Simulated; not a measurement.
# Relaxation of SbPd

These are results of an electronic-structure code, DFT r2SCAN, scalar-relativistic, plane waves, PAW, not measurements. Settings: 500 eV cutoff, 12×12×8 k-mesh, Gaussian smearing of 0.10 eV, no spin polarisation.

What was changed: relaxed at -2 GPa.

Command:

```bash
dft run input.yaml --threads 1 --pin off --max-ram 2560MiB --backend cpu --events-out ev --progress --plain --runs-dir out
```

Input:

```yaml
crystal:
  lattice:
    - [4.1363246582, 0.0, 0.0]
    - [-2.0681623291, 3.5821622323, 0.0]
    - [0.0, 0.0, 5.6739502906]
  atoms:
    - { symbol: Sb, position: [0.3333333333, 0.6666666667, 0.25] }
    - { symbol: Sb, position: [0.6666666667, 0.3333333333, 0.75] }
    - { symbol: Pd, position: [0.0, 0.0, 0.0] }
    - { symbol: Pd, position: [0.0, 0.0, 0.5] }
basis:
  ecutwfc: 500
kpoints:
  mp_grid: { grid: [12, 12, 8] }
hamiltonian:
  xc: r2scan
scf:
  occupations: { method: gaussian, width: 0.1 }
output:
  forces: true
  stress: true
  eigenvalues: true
relax:
  adjacent_minimum: "off"
  f_tol: 0.008
  max_steps: 50
  cell: { stress_tol: 0.08, p_target: -2.0 }
```

F is the free energy. Steps run on the plane waves of an earlier cell, but the last one, and at times one on the way, on a freshly chosen basis, so a repeated geometry can differ a little in energy. The relaxation lowers the enthalpy F + PV at the target pressure, so F itself can rise.

Steps:

```json
{"step": "1", "F − F(1) (eV)": "0.0000", "largest force component (eV/Å)": "0.000", "V (Å³/atom)": "21.018", "P (GPa)": "-2.11"}
{"step": "2", "F − F(1) (eV)": "-0.0027", "largest force component (eV/Å)": "0.000", "V (Å³/atom)": "20.966", "P (GPa)": "-1.85"}
{"step": "3", "F − F(1) (eV)": "-0.0011", "largest force component (eV/Å)": "0.000", "V (Å³/atom)": "20.997", "P (GPa)": "-2.00"}
{"step": "4", "F − F(1) (eV)": "-0.0011", "largest force component (eV/Å)": "0.000", "V (Å³/atom)": "20.997", "P (GPa)": "-2.00"}
```

Relaxed structure:

```yaml
crystal:
  lattice:
    - [4.13417, 0.00000, 0.00000]
    - [-2.06708, 3.58029, 0.00000]
    - [0.00000, 0.00000, 5.67421]
  atoms:
    - { symbol: Sb, position: [0.33333, 0.66667, 0.25000] }
    - { symbol: Sb, position: [0.66667, 0.33333, 0.75000] }
    - { symbol: Pd, position: [0.00000, 0.00000, 0.00000] }
    - { symbol: Pd, position: [0.00000, 0.00000, 0.50000] }
```

It takes space group P6_3/mmc (No. 194, hexagonal). Conventional cell: a = 4.134 Å, b = 4.134 Å, c = 5.674 Å, α = 90.00°, β = 90.00°, γ = 120.00°. Sb (site symmetry -6m2) is surrounded by 6 Pd at 2.78 Å. Pd (site symmetry -3m) is surrounded by 6 Sb at 2.78 Å and 2 Pd at 2.84 Å.

The run converged. The run took 2.9 min on 1 thread of Arm Neoverse V1, on a shared host, peak memory 0.76 GiB.